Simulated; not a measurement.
Th3P4: field gradients at two levels of theory

Cell: an entry of the Crystallography Open Database (COD) whose atoms were relaxed with PBE, the cell held.

Space group I-43d (No. 220); a = 8.6000 Å.

```
site  Wyckoff  site symmetry       x       y       z
  Th      12a           -4..  0.3750  0.0000  0.2500
   P      16c            .3.  0.0793  0.0793  0.0793
```

One atom of each set is listed; the run and its k-mesh use a cell of 14 atoms with edges of 7.45, 7.45, 7.45 Å.

First run. Computed with an electronic-structure code: DFT, PBE, plane waves and PAW, scalar-relativistic, 420 eV cutoff, Γ-centred 5×5×5 k-points, Fermi–Dirac smearing 0.02 eV.

| site | V_zz (10²¹ V/m²) | η |
| --- | --- | --- |
| Th | 1.00 | 0.00 |
| P | -0.60 | 0.00 |

Second run. The same atoms and settings, except that spin–orbit coupling is included (fully relativistic PAW files).

(1) What does the second run give?

Answers

(1) 

```csv
site,V_zz,η,change of V_zz
Th,1.47,0.00,+0.47
P,-0.60,0.00,0.00
```

The largest change of V_zz is on Th, from 1.00 to 1.47. In per cent, |V_zz| changes by +47 on Th, 0 on P (all sites that start above 0.5).

For the first run: With a gap of 0.2 eV on this mesh, small gradients can still move by 0.1 × 10²¹ V/m² or more as the k-mesh gets denser.
For the second run: With a gap of 0.14 eV under a smearing of 0.02 eV the band edges are partly filled, so small gradients can hang on the smearing and the k-mesh.

Cost: of two timed runs behind this (inputs of 14 atoms), the shorter needed 41 s of wall time and the longer 2.9 min, on one thread of Intel Xeon 6975P-C (Granite Rapids). Launch command: `dft run input.yaml --threads 1 --pin off --max-ram 3072MiB --backend cpu --events-out ev --progress --plain --runs-dir out`. The hosts were shared, so the times are rough. The program was a development build.
